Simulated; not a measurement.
Crystal: TiNb.

```
Nb Ti
1.0
     1.64100   -2.31805    0.00000
     1.64100    2.31805    0.00000
     0.00000    0.00000    4.64595
Nb Ti
1 1
Direct
  0.00000 0.00000 0.00000
  0.50000 0.50000 0.50000
```

The cell comes from a database or a generator and needn't be the stable form of this composition.

Base run:

```yaml
Program: an electronic-structure code
Functional: PBEsol
Potentials_or_basis: all-electron LAPW, scalar-relativistic
Cutoff: 227 eV (chosen from the basis error)
Basis_error_allowed: 0.001 eV/atom
k_mesh: 10 × 10 × 6
Occupations: fermi-dirac, width 0.05 eV
Spin: no spin polarisation
```

Its results: pressure -5.8 GPa.

Task: The run is repeated on the same cell with these changes: functional from PBEsol to r2SCAN. What comes out?

Result: Pressure -1.4 GPa.

Cost: of two timed runs behind this (inputs of 2 atoms), the shorter needed 25 s of wall time and the longer 33 s, on one thread of Intel Xeon Platinum 8488C (Sapphire Rapids). The hosts were shared, and the program was a development build.
